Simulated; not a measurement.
**Straining ScCu**

All numbers below come from an electronic-structure code, DFT PBEsol, scalar-relativistic, plane waves, PAW. Run with 420 eV cutoff, 16×16×16 k-mesh, Gaussian smearing of 0.10 eV, no spin polarisation.

Starting point, cell and atoms relaxed:

```yaml
crystal:
  lattice:
    - [3.20939, 0.00000, 0.00000]
    - [0.00000, 3.20939, 0.00000]
    - [0.00000, 0.00000, 3.20939]
  atoms:
    - { symbol: Sc, position: [0.50000, 0.50000, 0.50000] }
    - { symbol: Cu, position: [0.00000, 0.00000, 0.00000] }
```

Deformation: all cell vectors scaled alike, the atoms relaxed, all within the symmetry that the strain leaves. Energies are extrapolated to zero smearing.

```csv
strain (%),ΔE (meV/atom),a (Å),b (Å),c (Å)
-3.0,45.0,3.113,3.113,3.113
-2.0,19.2,3.145,3.145,3.145
-1.0,4.6,3.177,3.177,3.177
+0.0,0.0,3.209,3.209,3.209
+1.0,4.6,3.241,3.241,3.241
+2.0,17.6,3.274,3.274,3.274
+3.0,38.0,3.306,3.306,3.306
```

(1) What stiffness (1/V) d²E/dε² at zero strain does a cubic fit over all points give?

Results:

(1) A cubic fit gives (1/V) d²E/dε² = 895 GPa at zero strain (nine times the bulk modulus at fixed shape).

Cost: 7 runs of about 0.71 core-minutes in all, on Arm Neoverse V1 (shared hosts).